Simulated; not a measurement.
## Response of ScAg to small distortions

```
CELL_PARAMETERS angstrom
3.42110 0.00000 0.00000
0.00000 3.42110 0.00000
0.00000 0.00000 3.42110
ATOMIC_POSITIONS crystal
Sc 0.50000 0.50000 0.50000
Ag 0.00000 0.00000 0.00000
```

Atom numbers follow the list: Sc1, Ag2.

Structure from Materials Project entry mp-11237 (possibly hypothetical), not relaxed further.

All numbers below come from DFT, PBEsol, all-electron LAPW, scalar-relativistic.

Sampling and basis: a Γ-centred 10×10×10 k mesh, Fermi–Dirac smearing of 0.05 eV, basis error target 0.25 meV/atom, no spin polarisation.

The unchanged cell is at -2.81 GPa, so energy changes include a term −P ΔV where the volume moves.

In a metal, stresses and small energies carry noise from the k mesh.

x, y and z are the Cartesian axes of the cell as listed; fractional coordinates follow a strain, and an engineering shear is twice the off-diagonal strain component.

**Question.** One change gave: energy change -6 meV/atom; stress change (xx, yy, zz, yz, xz, xy) 2.65, 2.65, 2.35, 0.00, 0.00, 0.00 GPa, compression positive. Which change was it?
A. atom 1 (Sc) moved by (0.1155, 0.1155, 0.1155) Å
B. x and y strained by -1.5 %, z held
C. z strained by -1.5 % at fixed volume

**Answer.** B. For z strained by -1.5 % at fixed volume: energy change under 1 meV/atom; stress change (xx, yy, zz, yz, xz, xy) -0.18, -0.18, 0.31, 0.00, 0.00, 0.00 GPa, compression positive. For atom 1 (Sc) moved by (0.1155, 0.1155, 0.1155) Å: energy change +29 meV/atom; stress change (xx, yy, zz, yz, xz, xy) 0.85, 0.85, 0.85, 0.53, 0.53, 0.53 GPa, compression positive; change of the force on Sc1 (-0.345, -0.345, -0.345) eV/Å.

**Question.** What force constant does this one finite step give for Sc1 along its displacement (all its periodic images move with it)?

**Answer.** k = −ΔF·u/|u|² = 2.99 eV/Å², so the force pulls the atom back.

Cost: 4 timed runs behind this (inputs of 2 atoms) needed 23 to 67 s of wall time each, on one thread (processor not recorded). Launch command: `dft run input.yaml --threads 1 --pin off --max-ram 2048MiB --backend cpu --events-out ev --progress --plain --runs-dir out`. The program was a development build.
